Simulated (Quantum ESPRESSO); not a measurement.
Set up this calculation in Quantum ESPRESSO 7.5, as the native input.

| Property | Result |
| --- | --- |
| Task | single point |
| Functional | PBE |
| Potentials or basis | SSSP 1.3 efficiency PBE |
| Cutoff | 748 eV |
| Density cutoff | 5987 eV |
| k mesh | 8 × 8 × 8 |
| Occupations | fermi-dirac, width 0.05 eV |
| Spin | no spin polarisation |
| Mixing beta | 0.5 |
| Most SCF iterations | 120 |
| SCF threshold | 4e-10 Ry |

The system is BiO.

```xyz
2
Lattice="1.9999 1.1546 3.1223 -1.9999 1.1546 3.1223 0.0000 -2.3093 3.1223" Properties=species:S:1:pos:R:3 pbc="T T T"
Bi    0.0000    0.0000    0.0681
O     0.0000    0.0000    2.5078
```

The cell comes from a database or a generator and needn't be the stable form of this composition.

These files were run (other wordings do the same):

pw.in

```
&CONTROL
  calculation = 'scf'
  prefix = 'pwscf'
  outdir = './tmp'
  pseudo_dir = './pseudo'
  tprnfor = .true.
  tstress = .true.
  disk_io = 'low'
/
&SYSTEM
  ibrav = 0
  celldm(1) = 8
  nat = 2
  ntyp = 2
  ecutwfc = 55
  ecutrho = 440
  nbnd = 17
  occupations = 'smearing'
  smearing = 'fd'
  degauss = 0.00367493
/
&ELECTRONS
  conv_thr = 4d-10
  electron_maxstep = 120
  mixing_beta = 0.5
/
ATOMIC_SPECIES
Bi   208.9804 Bi_pbe_v1.uspp.F.UPF
O     15.9990 O.pbe-n-kjpaw_psl.0.1.UPF
CELL_PARAMETERS alat
  0.4724075653426   0.2727446350226   0.7375432613283
 -0.4724075653426   0.2727446350226   0.7375432613283
  0.0000000000000  -0.5454892700451   0.7375432613283
ATOMIC_POSITIONS crystal
Bi     0.0072720000    0.0072720000    0.0072720000
O      0.2677280000    0.2677280000    0.2677280000
K_POINTS automatic
8 8 8 0 0 0
```

pp_density.in

```
&INPUTPP
  prefix = 'pwscf'
  outdir = './tmp'
  filplot = 'density.dat'
  plot_num = 0
/
&PLOT
  nfile = 1
  filepp(1) = 'density.dat'
  iflag = 3
  output_format = 6
  fileout = 'density.cube'
/
```

pp_potential.in

```
&INPUTPP
  prefix = 'pwscf'
  outdir = './tmp'
  filplot = 'potential.dat'
  plot_num = 11
/
&PLOT
  nfile = 1
  filepp(1) = 'potential.dat'
  iflag = 3
  output_format = 6
  fileout = 'potential.cube'
/
```

Potentials or basis: SSSP 1.3 efficiency PBE.

Command:

```bash
$ OMP_NUM_THREADS=1 mpirun -n 2 pw.x -nk 2 -in pw.in > pw.out
$ OMP_NUM_THREADS=1 mpirun -n 1 pp.x -in pp_density.in > pp_density.out
$ OMP_NUM_THREADS=1 mpirun -n 1 pp.x -in pp_potential.in > pp_potential.out
```

Results of the run:

```
Pressure               : 0.2 GPa
Largest force          : 0.015 eV/Å
Band gap on the k mesh : none (metal or under the smearing width)
```

Caveat: spin-orbit coupling is left out, which moves the levels of the heavy elements; an odd number of electrons without spin polarisation forces a metal; a magnetic or distorted state may lie lower.

Wall time 30 s on 2 MPI ranks on Intel(R) Xeon(R) Platinum 8259CL CPU @ 2.50GHz (Skylake/Cascade Lake) (shared host), peak memory 0.32 GiB a rank.
